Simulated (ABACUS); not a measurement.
## TiH2 under changes of volume

One of the cells (7.251 Å³/atom); the others are scaled copies at fixed shape and fractional positions:

```
CELL_PARAMETERS angstrom
-1.59650 1.59650 2.13350
1.59650 -1.59650 2.13350
1.59650 1.59650 -2.13350
ATOMIC_POSITIONS crystal
Ti 0.00000 0.00000 0.00000
H 0.25000 0.75000 0.50000
H 0.75000 0.25000 0.50000
```

| Item | Value |
| --- | --- |
| Program | ABACUS 3.10.1 |
| Functional | PBE |
| Potentials or basis | PseudoDojo NC SR 0.4.1 PBE standard |
| Cutoff | 1361 eV |
| Density cutoff | 5442 eV |
| Basis | DZP LCAO (the cutoffs set its grid) |
| k mesh | 12 × 12 × 12 |
| Occupations | fermi-dirac, width 0.05 eV |
| Spin | no spin polarisation |

```csv
volume (Å³/atom),energy over the lowest point (meV/atom),pressure (GPa)
6.815,10.32,8.8
6.961,3.99,5.3
7.106,0.66,2.2
7.251,0.00,-0.6
7.396,1.79,-3.2
7.541,?,?
7.686,11.85,-7.6
```

Q: What does the run at 7.541 Å³/atom give?

A: Energy over the lowest point 5.80 meV/atom; pressure -5.5 GPa.

Worked out: A Birch-Murnaghan fit of order 3 (a polynomial in V^(-2/3)) to the other rows has its minimum at 7.22 Å³/atom with B0 = V·E''(V) = 137 GPa and B' = 3.6 at fixed shape and positions, which overstates the stiffness. It gives 5.80 meV/atom at 7.541 Å³/atom, against the run's 5.80, and -dE/dV = -5.6 GPa, against -5.5.

Energies are extrapolated to zero smearing.

Caveats: the atomic orbitals were generated for these runs and aren't a published set; the basis of atomic orbitals isn't converged, which shifts pressures, moduli and gaps.

Timing: 7 timed runs behind this (PBE equation of state; inputs of 3 atoms) took 7.1 to 9.1 s of wall time each (median 8.5 s), on 4 MPI ranks of AMD EPYC 7B13 (Zen 3). Launch command: `OMP_NUM_THREADS=1 mpirun -np 4 abacus > log`. The hosts were shared, so the times are rough.
